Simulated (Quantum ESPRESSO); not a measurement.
# WN2 (P-6m2) in Quantum ESPRESSO: convergence with wavefunction cutoff

Aim: find how far wavefunction cutoff must go before the results for WN2 settle, at PBE. This setting moves, with any that are tied to it; all else stays.

Program: Quantum ESPRESSO 7.5. These are calculated values, not measurements. Logs are shortened: lines on timing, memory, paths and dates and some standing lists are left out, and cuts for length are marked.

## (1) The crystal as given

It takes space group P-6m2 (No. 187, hexagonal). Conventional cell: a = 2.916 Å, b = 2.916 Å, c = 3.901 Å, α = 90.00°, β = 90.00°, γ = 120.00°. Around W (site symmetry -6m2) lie 6 N at 2.09 Å. N (site symmetry 3m) has 1 N at 1.42 Å as nearest neighbours.

The cell comes from a database or a generator and needn't be the stable form of this composition.

## (2) With wavefunction cutoff 30 Ry

pw.in reads:

```
&CONTROL
  calculation = 'scf'
  prefix = 'pwscf'
  outdir = './tmp'
  pseudo_dir = './pseudo'
  tprnfor = .true.
  tstress = .true.
  disk_io = 'nowf'
/
&SYSTEM
  ibrav = 0
  nat = 3
  ntyp = 2
  ecutwfc = 30
  nbnd = 27
  occupations = 'smearing'
  smearing = 'fd'
  degauss = 0.00999582
/
&ELECTRONS
  conv_thr = 6d-10
  electron_maxstep = 120
  mixing_beta = 0.5
/
ATOMIC_SPECIES
W    183.8400 W_ONCV_PBE-1.2.upf
N     14.0070 N_ONCV_PBE-1.2.upf
CELL_PARAMETERS angstrom
   2.9164117219    0.0000000000    0.0000000000
  -1.4582058609    2.5256866390    0.0000000000
   0.0000000000    0.0000000000    3.9011087300
ATOMIC_POSITIONS crystal
W      0.6666666667    0.3333333333    0.5000000000
N      0.0000000000    0.0000000000    0.1817509600
N      0.0000000000    0.0000000000    0.8182490400
K_POINTS automatic
10 10 7 0 0 0
```

Potentials or basis: SG15 PBE 1.2.

Launch:

```sh
OMP_NUM_THREADS=1 pw.x -in pw.in > pw.out
```

Run time: 5.6 s. Hardware: 1 thread of Intel Xeon 6975P-C (Granite Rapids), shared host; peak memory 0.05 GiB.

Results:

```yaml
Free_energy: -7921.2648 eV
Largest_force: 0.509 eV/Å
Band_gap_on_the_k_mesh: 1.30 eV, direct
```

## (3) With wavefunction cutoff 38 Ry

Changes to pw.in since step 2:

```diff
@@ -13,3 +13,3 @@
   ntyp = 2
-  ecutwfc = 30
+  ecutwfc = 38
   nbnd = 27
```

Potentials or basis: SG15 PBE 1.2.

Launch:

```sh
OMP_NUM_THREADS=1 pw.x -in pw.in > pw.out
```

It took 9.8 s on 1 thread of Intel Xeon 6975P-C (Granite Rapids), shared host; peak memory 0.05 GiB.

What came out:

| Item | Value |
| --- | --- |
| Free energy | -7939.8894 eV |
| Largest force | 0.318 eV/Å |
| Band gap on the k mesh | 1.49 eV, direct |

## (4) With wavefunction cutoff 45 Ry

Changes to pw.in since step 3:

```diff
@@ -13,3 +13,3 @@
   ntyp = 2
-  ecutwfc = 38
+  ecutwfc = 45
   nbnd = 27
```

Launch:

```sh
OMP_NUM_THREADS=1 pw.x -in pw.in > pw.out
```

Wall time 11 s (1 thread of Intel Xeon 6975P-C (Granite Rapids), shared host); peak memory 0.06 GiB.

What came out:

```
Free energy            : -7942.2515 eV
Largest force          : 0.486 eV/Å
Band gap on the k mesh : 1.55 eV, direct
```

## (5) With wavefunction cutoff 52 Ry

Changes to pw.in since step 4:

```diff
@@ -13,3 +13,3 @@
   ntyp = 2
-  ecutwfc = 45
+  ecutwfc = 52
   nbnd = 27
```

Launch:

```sh
OMP_NUM_THREADS=1 pw.x -in pw.in > pw.out
```

It took 13 s on 1 thread of Intel Xeon 6975P-C (Granite Rapids), shared host; peak memory 0.07 GiB.

What came out:

```
Free energy            : -7943.0419 eV
Largest force          : 0.127 eV/Å
Band gap on the k mesh : 1.58 eV, direct
```

## (6) With wavefunction cutoff 60 Ry

Changes to pw.in since step 5:

```diff
@@ -13,3 +13,3 @@
   ntyp = 2
-  ecutwfc = 52
+  ecutwfc = 60
   nbnd = 27
```

Potentials or basis: SG15 PBE 1.2.

Launch:

```sh
OMP_NUM_THREADS=1 pw.x -in pw.in > pw.out
```

It took 22 s on 1 thread of Intel Xeon 6975P-C (Granite Rapids), shared host; peak memory 0.08 GiB.

The run converged. Its results:

* Free energy: -7943.3783 eV
* Largest force: 0.053 eV/Å
* Band gap on the k mesh: 1.59 eV, direct

## (7) With wavefunction cutoff 68 Ry

Changes to pw.in since step 6:

```diff
@@ -13,3 +13,3 @@
   ntyp = 2
-  ecutwfc = 60
+  ecutwfc = 68
   nbnd = 27
```

Launch:

```sh
OMP_NUM_THREADS=1 pw.x -in pw.in > pw.out
```

Wall time 20 s (1 thread of Intel Xeon 6975P-C (Granite Rapids), shared host); peak memory 0.09 GiB.

The run converged. Its results:

| Quantity | Value |
| --- | --- |
| Free energy | -7943.4805 eV |
| Largest force | 0.071 eV/Å |
| Band gap on the k mesh | 1.60 eV, direct |

## (8) With wavefunction cutoff 75 Ry

Changes to pw.in since step 7:

```diff
@@ -13,3 +13,3 @@
   ntyp = 2
-  ecutwfc = 68
+  ecutwfc = 75
   nbnd = 27
```

Launch:

```sh
OMP_NUM_THREADS=1 pw.x -in pw.in > pw.out
```

It took 26 s on 1 thread of Intel Xeon 6975P-C (Granite Rapids), shared host; peak memory 0.09 GiB.

The run converged. Its results:

```yaml
Free_energy: -7943.5049 eV
Largest_force: 0.067 eV/Å
Band_gap_on_the_k_mesh: 1.60 eV, direct
```

## (9) With wavefunction cutoff 90 Ry

Changes to pw.in since step 8:

```diff
@@ -13,3 +13,3 @@
   ntyp = 2
-  ecutwfc = 75
+  ecutwfc = 90
   nbnd = 27
```

Potentials or basis: SG15 PBE 1.2.

Launch:

```sh
OMP_NUM_THREADS=1 pw.x -in pw.in > pw.out
```

It took 47 s on 1 thread of Intel Xeon 6975P-C (Granite Rapids), shared host; peak memory 0.12 GiB.

Results (log left out):

* Free energy: -7943.5107 eV
* Pressure: 2.5 GPa
* Largest force: 0.068 eV/Å
* Band gap on the k mesh: 1.60 eV, direct

## (10) With wavefunction cutoff 112 Ry

Changes to pw.in since step 9:

```diff
@@ -13,3 +13,3 @@
   ntyp = 2
-  ecutwfc = 90
+  ecutwfc = 112
   nbnd = 27
```

Potentials or basis: SG15 PBE 1.2.

Launch:

```sh
OMP_NUM_THREADS=1 pw.x -in pw.in > pw.out
```

pw.out:

```text
This program is part of the open-source Quantum ESPRESSO suite
     for quantum simulation of materials; please cite
         "P. Giannozzi et al., J. Phys.:Condens. Matter 21 395502 (2009);
         "P. Giannozzi et al., J. Phys.:Condens. Matter 29 465901 (2017);
         "P. Giannozzi et al., J. Chem. Phys. 152 154105 (2020);
     in publications or presentations arising from this work. More details at

     Message from routine setup:
     using ibrav=0 with symmetry is DISCOURAGED, use correct ibrav instead

     G-vector sticks info
     --------------------
     sticks:   dense  smooth     PW     G-vecs:    dense   smooth      PW
     Sum         931     931    265                30943    30943    4791

     Using Slab Decomposition

     bravais-lattice index     =            0
     lattice parameter (alat)  =       5.5112  a.u.
     unit-cell volume          =     193.9157 (a.u.)^3
     number of atoms/cell      =            3
     number of atomic types    =            2
     number of electrons       =        38.00
     number of Kohn-Sham states=           27
     kinetic-energy cutoff     =     112.0000  Ry
     charge density cutoff     =     448.0000  Ry
     scf convergence threshold =      6.0E-10
     mixing beta               =       0.5000
     number of iterations used =            8  plain     mixing
     Exchange-correlation= PBE
                           (   1   4   3   4   0   0   0)

     celldm(1)=   5.511219  celldm(2)=   0.000000  celldm(3)=   0.000000
     celldm(4)=   0.000000  celldm(5)=   0.000000  celldm(6)=   0.000000

     crystal axes: (cart. coord. in units of alat)
               a(1) = (   1.000000   0.000000   0.000000 )
               a(2) = (  -0.500000   0.866025   0.000000 )
               a(3) = (   0.000000   0.000000   1.337640 )

     reciprocal axes: (cart. coord. in units 2 pi/alat)
               b(1) = (  1.000000  0.577350 -0.000000 )
               b(2) = (  0.000000  1.154701  0.000000 )
               b(3) = (  0.000000 -0.000000  0.747585 )

     PseudoPot. # 1 for W  read from file:
     W_ONCV_PBE-1.2.upf
     Pseudo is Norm-conserving, Zval = 28.0
     Generated using ONCVPSP code by D. R. Hamann
     Using radial grid of  602 points,  8 beta functions with:
                l(1) =   0
                l(2) =   0
                l(3) =   1
                l(4) =   1
                l(5) =   2
                l(6) =   2
                l(7) =   3
                l(8) =   3

     PseudoPot. # 2 for N  read from file:
     N_ONCV_PBE-1.2.upf
     Pseudo is Norm-conserving, Zval =  5.0
     Generated using ONCVPSP code by D. R. Hamann
     Using radial grid of  602 points,  4 beta functions with:
                l(1) =   0
                l(2) =   0
                l(3) =   1
                l(4) =   1

     atomic species   valence    mass     pseudopotential
     W                28.00   183.84000     W ( 1.00)
     N                 5.00    14.00700     N ( 1.00)

     12 Sym. Ops. (no inversion) found

   Cartesian axes

     site n.     atom                  positions (alat units)
         1        W      tau(   1) = (   0.5000000   0.2886751   0.6688200  )
         2        N      tau(   2) = (   0.0000000   0.0000000   0.2431173  )
         3        N      tau(   3) = (   0.0000000   0.0000000   1.0945226  )

     number of k points=    56  Fermi-Dirac smearing, width (Ry)=  0.0100
                       cart. coord. in units 2pi/alat
        k(    1) = (   0.0000000   0.0000000   0.0000000), wk =   0.0028571
        k(    2) = (   0.0000000   0.0000000   0.1067979), wk =   0.0057143
        k(    3) = (   0.0000000   0.0000000   0.2135958), wk =   0.0057143
        k(    4) = (   0.0000000   0.0000000   0.3203937), wk =   0.0057143
        k(    5) = (   0.0000000   0.1154701   0.0000000), wk =   0.0171429
        k(    6) = (   0.0000000   0.1154701   0.1067979), wk =   0.0342857
[... 48 lines left out ...]
        k(   55) = (   0.3000000   0.5196152   0.2135958), wk =   0.0342857
        k(   56) = (   0.3000000   0.5196152   0.3203937), wk =   0.0342857

     Dense  grid:    30943 G-vectors     FFT dimensions: (  40,  40,  50)

     Initial potential from superposition of free atoms

     starting charge      37.9278, renormalised to      38.0000
     Starting wfcs are random

     Self-consistent Calculation

     iteration #  1     ecut=   112.00 Ry     beta= 0.50
     Davidson diagonalization with overlap
     ethr =  1.00E-02,  avg # of iterations =  9.5

     total energy              =    -583.57690247 Ry
     estimated scf accuracy    <       0.63499864 Ry

     iteration #  2     ecut=   112.00 Ry     beta= 0.50
     Davidson diagonalization with overlap
     ethr =  1.67E-03,  avg # of iterations =  2.1

     total energy              =    -583.69478888 Ry
     estimated scf accuracy    <       0.74377083 Ry

     iteration #  3     ecut=   112.00 Ry     beta= 0.50
     Davidson diagonalization with overlap
     ethr =  1.67E-03,  avg # of iterations =  1.8
[... 29 lines left out ...]
     total energy              =    -583.83735999 Ry
     estimated scf accuracy    <       0.00000006 Ry

     iteration #  8     ecut=   112.00 Ry     beta= 0.50
     Davidson diagonalization with overlap
     ethr =  1.56E-10,  avg # of iterations =  2.2

     total energy              =    -583.83736002 Ry
     estimated scf accuracy    <          8.6E-09 Ry

     iteration #  9     ecut=   112.00 Ry     beta= 0.50
     Davidson diagonalization with overlap
     ethr =  2.25E-11,  avg # of iterations =  2.0

     End of self-consistent calculation

          k = 0.0000 0.0000 0.0000 (  3925 PWs)   bands (ev):

   -50.0337 -14.2604 -14.0348 -14.0348  -4.3445  -4.2902  -4.2410  -4.2410
    -4.0846  -4.0846  -4.0380   4.0808  12.8178  13.5735  18.6840  18.6840
    22.6520  22.6520  23.6546  26.1337  26.1337  28.3298  29.0331  29.0331
    33.3364  39.0323  39.4695

          k = 0.0000 0.0000 0.1068 (  3907 PWs)   bands (ev):

   -50.0336 -14.2675 -14.0345 -14.0345  -4.3444  -4.2902  -4.2411  -4.2411
    -4.0845  -4.0845  -4.0381   4.2311  11.4226  15.1176  18.7952  18.7952
    22.2257  22.2257  23.4941  26.5205  26.5205  28.4061  28.9857  28.9857
    32.9915  36.7391  41.1632

          k = 0.0000 0.0000 0.2136 (  3889 PWs)   bands (ev):

   -50.0335 -14.2833 -14.0339 -14.0339  -4.3442  -4.2902  -4.2412  -4.2412
    -4.0843  -4.0843  -4.0385   4.6237   9.9784  17.0190  19.1187  19.1187
    21.3824  21.3824  22.8572  27.0787  27.0787  28.7878  29.0423  29.0423
    32.3070  34.6164  42.4230
[... 108 lines left out ...]
   -49.9812 -14.7887 -14.2046 -14.1305  -4.3181  -4.3159  -4.2458  -4.2292
    -4.0977  -4.0874  -4.0277   5.3689  11.0428  16.2454  16.7484  18.6508
    20.5483  22.5386  22.8615  27.7171  28.0775  29.2943  30.5070  31.6995
    35.1080  37.3580  38.3194

          k = 0.0000 0.4619 0.3204 (  3889 PWs)   bands (ev):

   -49.9811 -14.7865 -14.2038 -14.1387  -4.3181  -4.3159  -4.2462  -4.2293
    -4.0971  -4.0872  -4.0280   5.3842  10.7638  16.4565  17.9973  18.3262
    19.4952  23.0561  23.1903  27.5228  28.5117  28.8772  29.5220  31.3989
    35.2360  37.1867  37.8648

          k = 0.0000-0.5774 0.0000 (  3854 PWs)   bands (ev):

   -49.9758 -14.8682 -14.2238 -14.1001  -4.3209  -4.3129  -4.2456  -4.2279
    -4.1002  -4.0881  -4.0258   5.4805  11.7255  14.6093  16.2691  19.7773
    20.8483  21.6283  22.5441  27.9405  28.1741  30.0809  32.0378  33.6668
    34.1682  36.3299  39.2974

          k = 0.0000-0.5774 0.1068 (  3874 PWs)   bands (ev):

   -49.9757 -14.8668 -14.2234 -14.1044  -4.3209  -4.3129  -4.2458  -4.2279
    -4.0998  -4.0880  -4.0260   5.4702  11.4842  15.1611  16.2859  19.2025
    21.3950  21.6092  22.5599  28.0576  28.2056  29.8976  31.6069  32.9027
    33.9886  37.2904  39.2313

          k = 0.0000-0.5774 0.2136 (  3876 PWs)   bands (ev):

   -49.9756 -14.8639 -14.2224 -14.1141  -4.3209  -4.3129  -4.2463  -4.2279
    -4.0990  -4.0877  -4.0264   5.4448  11.1148  16.1586  16.5570  18.5565
    20.6946  22.6520  22.7316  28.3142  28.3196  29.4798  30.6060  31.2376
    34.6467  38.0883  38.6551

          k = 0.0000-0.5774 0.3204 (  3888 PWs)   bands (ev):

   -49.9755 -14.8615 -14.2216 -14.1218  -4.3209  -4.3128  -4.2467  -4.2280
    -4.0984  -4.0875  -4.0268   5.4223  10.9076  16.2445  17.9001  18.2080
    19.6186  22.7945  23.5480  28.5412  28.5444  29.0397  29.6240  30.2989
    35.0836  37.8904  38.2846

          k = 0.1000 0.1732 0.0000 (  3887 PWs)   bands (ev):

   -50.0182 -14.2625 -14.2179 -14.0922  -4.3360  -4.2988  -4.2421  -4.2376
    -4.0889  -4.0858  -4.0349   4.4422  12.5057  14.1173  17.6566  19.0200
    21.8961  22.6276  22.8855  26.3234  26.6383  28.9621  29.9862  30.4896
    33.6150  37.3773  40.4700

          k = 0.1000 0.1732 0.1068 (  3891 PWs)   bands (ev):

   -50.0182 -14.2620 -14.2241 -14.0919  -4.3360  -4.2988  -4.2422  -4.2377
    -4.0887  -4.0857  -4.0350   4.5585  11.5520  15.2220  17.7966  19.0479
    21.6031  22.0623  23.1204  26.6212  26.9504  28.7657  29.8201  30.4346
    33.5104  37.1192  39.2851
[... 199 lines left out ...]
   -49.9694 -14.6974 -14.5091 -14.0959  -4.3253  -4.3095  -4.2421  -4.2315
    -4.0960  -4.0932  -4.0254   5.5419  11.3858  16.4148  16.6109  17.7054
    20.5106  22.3842  23.8986  26.3655  27.6227  30.1309  30.6061  33.7182
    36.5617  37.2007  37.9816

          k = 0.3000 0.5196 0.3204 (  3878 PWs)   bands (ev):

   -49.9693 -14.6953 -14.5078 -14.1031  -4.3253  -4.3095  -4.2425  -4.2315
    -4.0955  -4.0928  -4.0258   5.4877  11.2352  16.0837  17.2625  18.5038
    20.5440  21.7481  24.5029  26.1005  27.2749  29.3347  30.2334  33.5187
    36.1154  36.8170  38.1855

     the Fermi energy is    25.2112 ev

!    total energy              =    -583.83736002 Ry
     estimated scf accuracy    <          5.2E-10 Ry
     smearing contrib. (-TS)   =      -0.00003107 Ry
     internal energy E=F+TS    =    -583.83732895 Ry

     The total energy is F=E-TS. E is the sum of the following terms:
     one-electron contribution =    -214.31583354 Ry
     hartree contribution      =     142.47629797 Ry
     xc contribution           =     -52.79655430 Ry
     ewald contribution        =    -459.20123908 Ry

     convergence has been achieved in   9 iterations

     Forces acting on atoms (cartesian axes, Ry/au):

     atom    1 type  1   force =    -0.00000000   -0.00000000    0.00000000
     atom    2 type  2   force =     0.00000000   -0.00000000    0.00267796
     atom    3 type  2   force =     0.00000000   -0.00000000   -0.00267796

     Total force =     0.003787     Total SCF correction =     0.000028

     Computing stress (Cartesian axis) and pressure

          total   stress  (Ry/bohr**3)                   (kbar)     P=       24.95
   0.00013850  -0.00000000   0.00000000           20.37       -0.00        0.00
  -0.00000000   0.00013850   0.00000000           -0.00       20.37        0.00
   0.00000000   0.00000000   0.00023184            0.00        0.00       34.11

=------------------------------------------------------------------------------=
   JOB DONE.
=------------------------------------------------------------------------------=
```

Run time: 68 s. Hardware: 1 thread of Intel Xeon 6975P-C (Granite Rapids), shared host; peak memory 0.16 GiB.

Results:

```yaml
Free_energy: -7943.5120 eV
Pressure: 2.5 GPa
Largest_force: 0.069 eV/Å
Band_gap_on_the_k_mesh: 1.60 eV, direct
```

## (11) Result

```
wavefunction cutoff  energy less the tightest run, at zero smearing (meV/atom)  largest force (eV/Å)  gap on the mesh (eV)  SCF cycles  CPU time (s)  peak memory (GiB)
              30 Ry                                                    7415.77                 0.509                 1.304           9           5.6               0.05
              38 Ry                                                    1207.54                 0.318                 1.488           9           9.8               0.05
              45 Ry                                                     420.15                 0.486                 1.554           9            11               0.06
              52 Ry                                                     156.69                 0.127                 1.577           9            13               0.07
              60 Ry                                                      44.56                 0.053                 1.592          10            22               0.08
              68 Ry                                                      10.49                 0.071                 1.596           9            20               0.09
              75 Ry                                                       2.36                 0.067                 1.597           9            26               0.09
              90 Ry                                                       0.42                 0.068                 1.597           9            47               0.12
             112 Ry                                                       0.00                 0.069                 1.598           9            67               0.16
```

Against the tightest run, the energy stays within 1 meV/atom from 90 Ry on; the largest force stays within 0.005 eV/Å from 68 Ry on; the gap on the mesh stays within 0.01 eV from 60 Ry on. The tightest run that finished is the yardstick and may itself not be fully converged.

Caveats: spin-orbit coupling is left out, which moves the levels of the heavy elements; an odd mesh through Γ misses points on the zone boundary, where band edges often lie.
